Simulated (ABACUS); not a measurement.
# ZnS (F-43m) in ABACUS: notebook, part 2 of 2

ABACUS 3.10.1. The steps go on from the part before.

**3. Single point, rPW86PBE**

Contents of run_abacus.py:

```python
"""ABACUS run from a structure file: ASE reads it, the script writes STRU, KPT and INPUT."""
import re
import subprocess
import spglib
from ase import Atoms
from ase.io import read
from ase.units import Bohr

atoms = read("ZnS.cif")
cell, frac, numbers = spglib.standardize_cell((atoms.cell[:], atoms.get_scaled_positions(), atoms.numbers), to_primitive=True, symprec=1e-4)
atoms = Atoms(numbers=numbers, cell=cell, scaled_positions=frac, pbc=True)  # the primitive cell
atoms = atoms[(-atoms.numbers).argsort(kind="stable")]  # ABACUS lists atoms element by element
pseudo = {'Zn': 'Zn_ONCV_PBE-1.2.upf', 'S': 'S_ONCV_PBE-1.2.upf'}
orbital = {}
magmoms = None
kmesh = [7, 7, 7]
params = {
    'suffix': 'ZnS',
    'calculation': 'scf',
    'basis_type': 'pw',
    'pseudo_dir': './',
    'symmetry': 1,
    'dft_functional': 'GGA_X_RPW86+GGA_C_PBE',
    'ecutwfc': 84,
    'pseudo_rcut': 10,
    'nspin': 1,
    'nbands': 23,
    'ks_solver': 'dav',
    'smearing_method': 'fd',
    'smearing_sigma': 0.00367493,
    'scf_thr': 1e-08,
    'scf_nmax': 100,
    'mixing_type': 'broyden',
    'mixing_beta': 0.7,
    'cal_force': 1,
    'cal_stress': 1,
    'out_chg': 1,
    'kpar': 4,
}

symbols = atoms.get_chemical_symbols()
elements = list(dict.fromkeys(symbols))
lines = ["ATOMIC_SPECIES"] + [f"{e} {atoms.get_masses()[symbols.index(e)]:.4f} {pseudo[e]}" for e in elements]
if orbital:
    lines += ["", "NUMERICAL_ORBITAL"] + [orbital[e] for e in elements]
lines += ["", "LATTICE_CONSTANT", f"{1 / Bohr:.10f}", "", "LATTICE_VECTORS"]
lines += [" ".join(f"{x:.10f}" for x in v) for v in atoms.cell]
lines += ["", "ATOMIC_POSITIONS", "Direct"]
for e in elements:
    lines += ["", e, "0.0", str(symbols.count(e))]
    for i, p in enumerate(atoms.get_scaled_positions(wrap=False)):
        if symbols[i] == e:
            mag = "" if magmoms is None else " mag " + " ".join(str(x) for x in (magmoms[i] if isinstance(magmoms[i], list) else [magmoms[i]]))
            lines.append(" ".join(f"{x:.10f}" for x in p) + " 1 1 1" + mag)
open("STRU", "w").write("\n".join(lines) + "\n")
open("KPT", "w").write("K_POINTS\n0\nGamma\n%d %d %d 0 0 0\n" % tuple(kmesh))
open("INPUT", "w").write("INPUT_PARAMETERS\n" + "".join(f"{k:<20s}{v}\n" for k, v in params.items()))

done = subprocess.run(['mpirun', '-np', '4', 'abacus'])
if done.returncode:
    raise SystemExit(done.returncode)
log = open("OUT.ZnS/running_scf.log").read()
print("final energy (eV):", re.findall(r"FINAL_ETOT_IS (\S+)", log))
```

Contents of ZnS.cif:

```cif
data_ZnS
_cell_length_a 5.40400000
_cell_length_b 5.40400000
_cell_length_c 5.40400000
_cell_angle_alpha 90.00000000
_cell_angle_beta 90.00000000
_cell_angle_gamma 90.00000000
_space_group_name_H-M_alt 'F-43m'
_space_group_name_Hall 'F -4 2 3'
_space_group_IT_number 216
loop_
_space_group_symop_operation_xyz
'x,y,z'
'y,-x,-z'
'-x,-y,z'
'-y,x,-z'
'x,-y,-z'
'y,x,z'
'-x,y,-z'
'-y,-x,z'
'z,x,y'
'-z,y,-x'
'z,-x,-y'
'-z,-y,x'
'-z,x,-y'
'z,y,x'
'-z,-x,y'
'z,-y,-x'
'y,z,x'
'-x,-z,y'
'-y,z,-x'
'x,-z,-y'
'-y,-z,x'
'x,z,y'
'y,-z,-x'
'-x,z,-y'
'x,y+1/2,z+1/2'
'y,-x+1/2,-z+1/2'
'-x,-y+1/2,z+1/2'
'-y,x+1/2,-z+1/2'
'x,-y+1/2,-z+1/2'
'y,x+1/2,z+1/2'
'-x,y+1/2,-z+1/2'
'-y,-x+1/2,z+1/2'
'z,x+1/2,y+1/2'
'-z,y+1/2,-x+1/2'
'z,-x+1/2,-y+1/2'
'-z,-y+1/2,x+1/2'
'-z,x+1/2,-y+1/2'
'z,y+1/2,x+1/2'
'-z,-x+1/2,y+1/2'
'z,-y+1/2,-x+1/2'
'y,z+1/2,x+1/2'
'-x,-z+1/2,y+1/2'
'-y,z+1/2,-x+1/2'
'x,-z+1/2,-y+1/2'
'-y,-z+1/2,x+1/2'
'x,z+1/2,y+1/2'
'y,-z+1/2,-x+1/2'
'-x,z+1/2,-y+1/2'
'x+1/2,y,z+1/2'
'y+1/2,-x,-z+1/2'
'-x+1/2,-y,z+1/2'
'-y+1/2,x,-z+1/2'
'x+1/2,-y,-z+1/2'
'y+1/2,x,z+1/2'
'-x+1/2,y,-z+1/2'
'-y+1/2,-x,z+1/2'
'z+1/2,x,y+1/2'
'-z+1/2,y,-x+1/2'
'z+1/2,-x,-y+1/2'
'-z+1/2,-y,x+1/2'
'-z+1/2,x,-y+1/2'
'z+1/2,y,x+1/2'
'-z+1/2,-x,y+1/2'
'z+1/2,-y,-x+1/2'
'y+1/2,z,x+1/2'
'-x+1/2,-z,y+1/2'
'-y+1/2,z,-x+1/2'
'x+1/2,-z,-y+1/2'
'-y+1/2,-z,x+1/2'
'x+1/2,z,y+1/2'
'y+1/2,-z,-x+1/2'
'-x+1/2,z,-y+1/2'
'x+1/2,y+1/2,z'
'y+1/2,-x+1/2,-z'
'-x+1/2,-y+1/2,z'
'-y+1/2,x+1/2,-z'
'x+1/2,-y+1/2,-z'
'y+1/2,x+1/2,z'
'-x+1/2,y+1/2,-z'
'-y+1/2,-x+1/2,z'
'z+1/2,x+1/2,y'
'-z+1/2,y+1/2,-x'
'z+1/2,-x+1/2,-y'
'-z+1/2,-y+1/2,x'
'-z+1/2,x+1/2,-y'
'z+1/2,y+1/2,x'
'-z+1/2,-x+1/2,y'
'z+1/2,-y+1/2,-x'
'y+1/2,z+1/2,x'
'-x+1/2,-z+1/2,y'
'-y+1/2,z+1/2,-x'
'x+1/2,-z+1/2,-y'
'-y+1/2,-z+1/2,x'
'x+1/2,z+1/2,y'
'y+1/2,-z+1/2,-x'
'-x+1/2,z+1/2,-y'
loop_
_atom_site_label
_atom_site_type_symbol
_atom_site_symmetry_multiplicity
_atom_site_Wyckoff_symbol
_atom_site_fract_x
_atom_site_fract_y
_atom_site_fract_z
_atom_site_occupancy
Zn1 Zn 4 c 0.2500000000 0.2500000000 0.2500000000 1
S1 S 4 a 0.0000000000 0.0000000000 0.0000000000 1
```

Potentials or basis: SG15 ONCV 1.2 PBE, plane waves.

The run is started by

```sh
> OMP_NUM_THREADS=1 python run_abacus.py > log
```

It converged, with:

```
Free energy            : -5732.0116 eV
Pressure               : 3.7 GPa
Band gap on the k mesh : 2.04 eV, direct
```

Levels at points of the mesh, in eV from the valence-band top:
```
           k point  band 11  band 12  band 13  band 14  band 15  band 16
(0.00, 0.00, 0.00)     0.00     0.00     0.00     2.04     6.46     6.46
```

Caveat: the potentials were made for another functional, which shifts forces and pressure.

**4. Relaxation of cell and atoms, rPW86PBE**

Contents of run_abacus.py:

```python
"""Relaxation by an ASE optimiser with ABACUS as a small file-based calculator."""
import re
import subprocess
import numpy as np
from ase.calculators.calculator import Calculator, all_changes
from ase.filters import FrechetCellFilter
from ase.io import read
from ase.optimize import BFGSLineSearch
from ase.stress import full_3x3_to_voigt_6_stress
from ase.units import Bohr, GPa

atoms = read("ZnS.cif")
atoms = atoms[(-atoms.numbers).argsort(kind="stable")]  # ABACUS lists atoms element by element
pseudo = {'Zn': 'Zn_ONCV_PBE-1.2.upf', 'S': 'S_ONCV_PBE-1.2.upf'}
orbital = {}
magmoms = None
kmesh = [7, 7, 7]
params = {
    'suffix': 'ZnS',
    'calculation': 'scf',
    'basis_type': 'pw',
    'pseudo_dir': './',
    'symmetry': 1,
    'dft_functional': 'GGA_X_RPW86+GGA_C_PBE',
    'ecutwfc': 84,
    'pseudo_rcut': 10,
    'nspin': 1,
    'nbands': 17,
    'ks_solver': 'dav',
    'smearing_method': 'fd',
    'smearing_sigma': 0.00367493,
    'scf_thr': 1e-08,
    'scf_nmax': 100,
    'mixing_type': 'broyden',
    'mixing_beta': 0.7,
    'cal_force': 1,
    'cal_stress': 1,
    'kpar': 4,
}

def write_input(atoms):
    symbols = atoms.get_chemical_symbols()
    elements = list(dict.fromkeys(symbols))
    lines = ["ATOMIC_SPECIES"] + [f"{e} {atoms.get_masses()[symbols.index(e)]:.4f} {pseudo[e]}" for e in elements]
    if orbital:
        lines += ["", "NUMERICAL_ORBITAL"] + [orbital[e] for e in elements]
    lines += ["", "LATTICE_CONSTANT", f"{1 / Bohr:.10f}", "", "LATTICE_VECTORS"]
    lines += [" ".join(f"{x:.10f}" for x in v) for v in atoms.cell]
    lines += ["", "ATOMIC_POSITIONS", "Direct"]
    for e in elements:
        lines += ["", e, "0.0", str(symbols.count(e))]
        for i, p in enumerate(atoms.get_scaled_positions(wrap=False)):
            if symbols[i] == e:
                mag = "" if magmoms is None else " mag " + " ".join(str(x) for x in (magmoms[i] if isinstance(magmoms[i], list) else [magmoms[i]]))
                lines.append(" ".join(f"{x:.10f}" for x in p) + " 1 1 1" + mag)
    open("STRU", "w").write("\n".join(lines) + "\n")
    open("KPT", "w").write("K_POINTS\n0\nGamma\n%d %d %d 0 0 0\n" % tuple(kmesh))
    open("INPUT", "w").write("INPUT_PARAMETERS\n" + "".join(f"{k:<20s}{v}\n" for k, v in params.items()))

class Abacus(Calculator):
    implemented_properties = ["energy", "free_energy", "forces", "stress"]

    def calculate(self, atoms=None, properties=("energy",), system_changes=all_changes):
        super().calculate(atoms, properties, system_changes)
        write_input(self.atoms)
        subprocess.run(['mpirun', '-np', '4', 'abacus'], check=True)
        log = open("OUT.ZnS/running_scf.log").read()
        if "charge density convergence is achieved" not in log:
            raise RuntimeError("SCF not converged")
        rows = lambda title, n: np.array([l.split()[-3:] for l in log.split(title)[-1].split("\n")[2:2 + n]], float)
        energy = float(re.findall(r"FINAL_ETOT_IS (\S+)", log)[-1])
        stress = -rows("TOTAL-STRESS", 3) / 10 * GPa  # ABACUS prints kbar, compression positive
        self.results = dict(energy=energy, free_energy=energy, forces=rows("TOTAL-FORCE", len(self.atoms)), stress=full_3x3_to_voigt_6_stress(stress))

atoms.calc = Abacus()
opt = BFGSLineSearch(FrechetCellFilter(atoms), logfile="opt.log", trajectory="relax.traj")
print("optimiser converged:", opt.run(fmax=0.03, steps=60))
```

Contents of ZnS.cif:

```cif
data_ZnS
_cell_length_a 3.82120505
_cell_length_b 3.82120505
_cell_length_c 3.82120505
_cell_angle_alpha 60.00000000
_cell_angle_beta 60.00000000
_cell_angle_gamma 60.00000000
_space_group_name_H-M_alt 'P1'
_space_group_name_Hall 'P 1'
_space_group_IT_number 1
loop_
_space_group_symop_operation_xyz
'x,y,z'
loop_
_atom_site_label
_atom_site_type_symbol
_atom_site_symmetry_multiplicity
_atom_site_Wyckoff_symbol
_atom_site_fract_x
_atom_site_fract_y
_atom_site_fract_z
_atom_site_occupancy
Zn1 Zn 1 a 0.7500000000 0.7500000000 0.7500000000 1
S1 S 1 a 0.0000000000 0.0000000000 0.0000000000 1
```

The run is started by

```sh
> OMP_NUM_THREADS=1 python run_abacus.py > log
```

Hardware: 4 MPI ranks of Intel Xeon 6975P-C (Granite Rapids), shared host.

It converged, with:

```yaml
Free_energy: -5732.0348 eV
Relaxed_volume: 20.76 Å³/atom
Relaxed_cell: a = 3.887 Å, b = 3.887 Å, c = 3.887 Å, α = 60.00°, β = 60.00°, γ = 60.00°
Space_group_after_relaxing_to_0.05_Å: F-43m (No. 216)
Energy_gained_by_relaxing: 11.6 meV/atom
Ionic_steps: 3
Pressure_after_relaxing: -0.1 GPa
Band_gap_on_the_k_mesh: 1.81 eV, direct
```

Step by step:
| step | energy change (eV) | largest force (eV/Å) | pressure (GPa) | volume (Å³) |
| --- | --- | --- | --- | --- |
| 1 | 0.0000 | 0.0000 | 3.67 | 39.45 |
| 2 | -0.0208 | 0.0000 | -1.12 | 42.22 |
| 3 | -0.0231 | 0.0000 | -0.07 | 41.52 |

Final structure:
```cif
data_structure
_symmetry_space_group_name_H-M 'P 1'
_symmetry_Int_Tables_number 1
_cell_length_a 3.8869
_cell_length_b 3.8869
_cell_length_c 3.8869
_cell_angle_alpha 60.000
_cell_angle_beta 60.000
_cell_angle_gamma 60.000
_cell_volume 41.52
loop_
_atom_site_label
_atom_site_type_symbol
_atom_site_fract_x
_atom_site_fract_y
_atom_site_fract_z
_atom_site_occupancy
Zn1 Zn 0.75000 0.75000 0.75000 1
S1 S 0.00000 0.00000 0.00000 1
```

Levels at points of the mesh, in eV from the valence-band top:
```csv
k point,band 9,band 10,band 11,band 12,band 13,band 14,band 15,band 16,band 17
"(0.00, 0.00, 0.00)",-5.80,-5.80,0.00,0.00,0.00,1.81,6.48,6.48,6.48
```

Caveat: the potentials were made for another functional, which shifts forces and pressure. Zero-point motion and thermal expansion aren't in these numbers.

**5. The runs side by side**

| task | level | potentials or basis | cell | optimiser | force threshold | max steps | cell moves | gap on the mesh (eV) | pressure (GPa) |
| --- | --- | --- | --- | --- | --- | --- | --- | --- | --- |
| relaxation of cell and atoms | OLYP | SPMS ONCV 1.0 PBE, plane waves | relaxed | ASE BFGS | 0.01 eV/Å | 60 | yes | 2.33 | - |
| single point | rPW86PBE | SG15 ONCV 1.2 PBE, plane waves | as given | - | - | - | - | 2.04 | 3.7 |
| relaxation of cell and atoms | rPW86PBE | SG15 ONCV 1.2 PBE, plane waves | relaxed | ASE BFGSLineSearch | 0.03 eV/Å | 60 | yes | 1.81 | -0.1 |

Alike in all rows: no spin polarisation; k mesh 7 × 7 × 7; cutoff (eV) 1143; smearing fermi-dirac 0.05 eV.

Caveats: the potentials were made for another functional, which shifts forces and pressure; the local potential of these files has a noisy tail that shifts the pressure, which isn't listed (some runs).

Total energies depend on the potentials used, so only differences within one code and one set of settings carry meaning.

**6. Against experiment**

Step 3. A measured gap of ZnS is 3.85 eV (direct; 19 K; quoted in “Electronic, vibrational, and thermodynamic properties of ZnS (zincblende and rocksalt structure)”, 2009, arxiv:0911.5022); the calculated 2.04 eV misses it by -1.81 eV. The value is that of rPW86PBE, without temperature or zero-point motion.
